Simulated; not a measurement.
## Ag2F: pressure against volume

Ag2F, P-3m1, a = 2.980 Å, c = 5.775 Å. The structure is a COD entry; whether it is the stable form wasn't checked. The program: PBE+D3(BJ), PAW, 420 eV, Γ-centred 18×18×8 mesh on 3 atoms, Gaussian smearing 0.10 eV; no spin polarisation. Shape and atoms are relaxed at each volume; pressure is positive in compression.

```
V (Å³/atom) P (GPa)
     13.024        ?
     13.468    11.02
     13.912     6.59
     14.356     2.98
     14.800     0.00
     15.245    -2.42
     15.689    -4.37
     16.281    -6.36
```

Q: Take V0 = 14.800 Å³/atom, fit the third-order Birch–Murnaghan form to the other rows, and predict the missing pressure.

A: With the Eulerian strain f = ½[(V0/V)^(2/3) − 1] and y = P/[3f(1 + 2f)^(5/2)], the form is the line y = B0 + 1.5 B0 (B0′ − 4) f. Rows (f, y): 0.03245, 96.7; 0.02106, 94.1; 0.01026, 92.0; -0.00978, 86.7; -0.01907, 84.2; -0.03080, 80.7. Means f = 0.0006867, y = 89.067; Σ(Δf)² = 0.003007, ΣΔfΔy = 0.7574; the slope is their ratio. y = 88.89 + 251.9 f GPa, so B0 = 88.9 GPa and B0′ = 4 + 2 × (251.9)/(3 × 88.89) = 5.89. At V = 13.024, f = 0.04448, y = 100.09 and P = 16.53 GPa. The run gave 16.43 GPa, so the fit is 0.10 GPa too high, a small miss on the scale of the series.

The cell has an odd number of electrons and ran without spin polarisation, so a magnetic or disproportionated state may lie lower.

Wall times with 3 atoms in the input, where recorded: PBE+D3(BJ) fixed-volume relaxation (7 runs), 36 to 52 s each; PBE+D3(BJ) cell relaxation, 86 s. They ran on one thread (processor not recorded). The times give a sense of scale, and aren't a controlled comparison. The program was a development build.
